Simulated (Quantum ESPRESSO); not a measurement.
Runs of Quantum ESPRESSO 7.5 on YN. The structure is cubic, space group Fm-3m (No. 225). The conventional cell has a = 4.877 Å, b = 4.877 Å, c = 4.877 Å, α = 90.00°, β = 90.00°, γ = 90.00°. Y (site symmetry m-3m) is surrounded by 6 N at 2.44 Å. N (site symmetry m-3m) has 6 Y at 2.44 Å as nearest neighbours. 

| task | level | potentials or basis | spin | U | cell | k mesh | cutoff (eV) | smearing | start of the occupations | hubbard projectors | mixing beta | dos occupations | nosym | other keys | gap on the mesh (eV) | pressure (GPa) |
| --- | --- | --- | --- | --- | --- | --- | --- | --- | --- | --- | --- | --- | --- | --- | --- | --- |
| single point | PBE+U | PseudoDojo 0.4 FR PBE stringent | SOC, no magnetisation | Y d U = 3.5 eV | volume scaled by 1.08 | 6 × 6 × 6 | 1143 | fermi-dirac 0.05 eV | hund_shuffled | ortho-atomic | 0.3 | - | - | - | (b) | -3.1 |
| real-space fields | vdW-DF-cx | SPMS 1.0 PBE | off | - | as given | 9 × 9 × 9 | 952 | fixed | - | - | 0.5 | - | - | - | (a) | - |
| projected density of states | EV93 | SSSP 1.3 efficiency PBE | off | - | volume scaled by 1.08 | 9 × 9 × 9 | 816 | cold 0.2 eV | - | - | 0.5 | tetrahedra_opt | - | - | 0.90 | 10.5 |
| optical spectrum | N12 | PseudoDojo 0.5 SR PBE stringent | collinear, ferromagnetic start | - | as given | 6 × 6 × 6 | 1143 | fermi-dirac 0.05 eV | - | - | 0.3 | - | yes | - | 0.05 | -1.5 |
| band structure | PBEsol+D3(BJ) | GBRV 1.5 LDA | off | - | as given | 9 × 9 × 9 | 612 | gaussian 0.01 eV | - | - | 0.05 | - | - | smearing = gaussian; width = 0.01; mixing_beta = 0.05 | 0.19 | -6.2 |

**Question.** Fill in the values left out.

**Answer.** (a) 0.18; (b) 1.05.

Caveats: the potentials were made for another functional, which shifts forces and pressure (some runs); an odd mesh through Γ misses points on the zone boundary, where band edges often lie (some runs); the potentials were made for a functional far from this one (some runs); this smearing can shift energies of a crystal with a gap (some runs); the program leaves the non-local potential out of the optical matrix elements, which shifts intensities by tens of percent (some runs); spectra need much finer meshes, so this one isn't converged (some runs); independent-particle spectra lack excitons (some runs).

A k mesh can miss the band edges, and rows without SOC leave out spin-orbit coupling on Y.

Timing: 5 timed runs behind this (inputs of 2 atoms) took 17 s to 5.8 min of wall time each (median 31 s), on one thread of Intel Xeon Platinum 8581C (Emerald Rapids). For example: PBEsol+D3(BJ) band structure, 17 s; PBE+U single point with spin-orbit coupling, 29 s. The times give a sense of scale, and aren't a controlled comparison. The hosts were shared, so the times are rough.
